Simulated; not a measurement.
B2W:

```
W B
1.0
     3.02000    0.00000    0.00000
    -1.51000    2.61540    0.00000
     0.00000    0.00000    3.05000
W B
1 2
Cartesian
  0.0000 0.0000 0.0000
  1.5100 0.8718 1.5250
  0.0000 1.7436 1.5250
```

Base run:

```yaml
Program: an electronic-structure code
Functional: r2SCAN
Potentials_or_basis: built-in PAW
Cutoff: "500 eV (not typed: the program's choice for these potentials)"
k_mesh: 10 × 10 × 9
Occupations: fermi-dirac, width 0.05 eV
Spin: no spin polarisation
```

Its results: band gap on the k mesh none (metal or under the smearing width); pressure 32.7 GPa.

Q: The run is repeated on the same cell with these changes: functional from r2SCAN to PBEsol; cutoff from 500 eV (not typed: the program's choice for these potentials) to 420 eV (not typed: the program's choice for these potentials); spin from no spin polarisation to spin-orbit coupling, no magnetisation; potential files from those of the base run to others of the same set. What comes out?

A: Band gap on the k mesh none (metal or under the smearing width); pressure 29.5 GPa.

Several settings changed at once, so the effect can't be laid on one alone.

Caveats: the pressure on the cell as given is tens of GPa; the PAW data sets come from PBE, with cores solved anew for the run's functional, which leaves a small shift of forces and pressure; spin-orbit coupling is left out, which moves the levels of the heavy elements (some runs).

Wall times with 3 atoms in the input: r2SCAN band structure, 3.4 s; PBEsol band structure with spin-orbit coupling, 14 s. They ran on 2 threads of Arm Neoverse V1. Launch command: `dft run input.yaml --threads 2 --pin off --max-ram 5632MiB --backend cpu --events-out ev --progress --plain --runs-dir out`. This isn't a like-for-like benchmark. The hosts were shared with other jobs. The program was a development build.
